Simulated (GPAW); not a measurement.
Set up this calculation in GPAW 26.7.0, as an ASE script.

```yaml
Task: single point
Functional: LDA
Potentials_or_basis: the program's PAW data sets (release 1.2.1) made for this functional
Cutoff: 450 eV
Basis: pw
k_mesh: 6 × 6 × 3
Occupations: fermi-dirac, width 0.05 eV
Spin: collinear spin, ferromagnetic start
Starting_moments: "[0.0, 0.0, 5.0] μB"
Maxiter: 120
Convergence: default
```

Crystal: MnI2.

```
CELL_PARAMETERS angstrom
4.16000 0.00000 0.00000
-2.08000 3.60267 0.00000
0.00000 0.00000 6.82000
ATOMIC_POSITIONS crystal
I 0.66667 0.33333 0.75000
I 0.33333 0.66667 0.25000
Mn 0.00000 0.00000 0.00000
```

The input as run:

run.py

```python
from ase import Atoms
from ase.dft.bandgap import bandgap
from ase.io import write
from ase.units import GPa
from gpaw import GPAW, PW

atoms = Atoms(['I', 'I', 'Mn'],
              cell=[[4.16, 0.0, 0.0],
                    [-2.08, 3.6026656797, 0.0],
                    [0.0, 0.0, 6.82]],
              scaled_positions=[[0.6666666667, 0.3333333333, 0.75],
                                [0.3333333333, 0.6666666667, 0.25],
                                [0.0, 0.0, 0.0]],
              pbc=True)
atoms.set_initial_magnetic_moments([0.0, 0.0, 5.0])

calc = GPAW(mode=PW(450),
            xc='LDA',
            kpts={'size': (6, 6, 3), 'gamma': True},
            occupations={'name': 'fermi-dirac', 'width': 0.05},
            nbands=27,
            maxiter=120,
            txt='gpaw.txt')
atoms.calc = calc
energy = atoms.get_potential_energy()
forces = atoms.get_forces()
stress = atoms.get_stress()
calc.write('gs.gpw')
write('result.traj', atoms)
print(f'Energy: {energy:.6f} eV')
print('Forces (eV/A):')
print(forces.round(4))
print('Stress (GPa):', (stress / GPa).round(3))
print('Moments:', calc.get_magnetic_moments().round(3))
print('Fermi level:', round(calc.get_fermi_level(), 4), 'eV')
print(f'Gap: {bandgap(calc)[0]:.4f} eV, direct: {bandgap(calc, direct=True)[0]:.4f} eV')
```

Potentials or basis: the program's PAW data sets (release 1.2.1) made for this functional, pw.

The run is started by

```console
$ OMP_NUM_THREADS=1 python run.py
```

Results of the run:

| Quantity | Value |
| --- | --- |
| Pressure | -3.9 GPa |
| Largest force | 0.634 eV/Å |
| Band gap on the k mesh | 0.89 eV, indirect (least direct gap 0.99 eV) |
| Net moment | 5.00 μB per cell |
| Site moments | I +0.08; Mn +4.24 μB |

Caveat: the cutoff is short for stress and forces, so pressures can be off by a GPa or more; spin-orbit coupling is left out, which moves the levels of the heavy elements; an odd mesh through Γ misses points on the zone boundary, where band edges often lie; the cell's inner coordinates are idealised or old, which leaves forces on the atoms.

It took 13 s on 1 thread of AMD EPYC 9R45 96-Core Processor (Zen 5), with other jobs on the host, peak memory 0.19 GiB.
